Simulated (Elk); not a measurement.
Runs of Elk 11.2.3 (patched build) on Cu2O (Cuprite). The structure is cubic, space group Pn-3m (No. 224). The conventional cell has a = 4.260 Å, b = 4.260 Å, c = 4.260 Å, α = 90.00°, β = 90.00°, γ = 90.00°. Around Cu (site symmetry -3m) lie 2 O at 1.84 Å. O (site symmetry -43m) is surrounded by 4 Cu at 1.84 Å. 

```csv
task,level,potentials or basis,cell,k mesh,muffin-tin radii,gmaxvr,lmaxapw,lmaxo,nrmtscf,rgkmax,mesh quality,V0 of scaled cells (Å³/atom),B0 (GPa)
equation of state,PBE+D4,APW+lo converged,as given,4 × 4 × 4,"O 1.39, Cu 1.85 bohr",20,10,8,1.5,10,coarse,(b),123
equation of state,PBE+D3,APW+lo converged,as given,4 × 4 × 4,"O 1.39, Cu 1.85 bohr",20,10,8,1.5,10,coarse,12.93,116
equation of state,PBE+D3(BJ),APW+lo converged,as given,4 × 4 × 4,"O 1.39, Cu 1.85 bohr",20,10,8,1.5,10,coarse,12.82,122
equation of state,PBE,APW+lo converged,as given,4 × 4 × 4,"O 1.39, Cu 1.85 bohr",20,10,8,1.5,10,coarse,(a),112
```

Alike in all rows: no spin polarisation; smearing fermi-dirac 0.05 eV.

Question: Fill in the values left out.

Answer: (a) 13.25; (b) 12.84.

Caveats: all runs use coarse meshes; the run has no spin polarisation.

Timing: the PBE+D4 equation of state behind this (6 atoms in its input) took 18 min of wall time on 8 threads of Intel Xeon 6975P-C (Granite Rapids). The host was shared with other jobs.
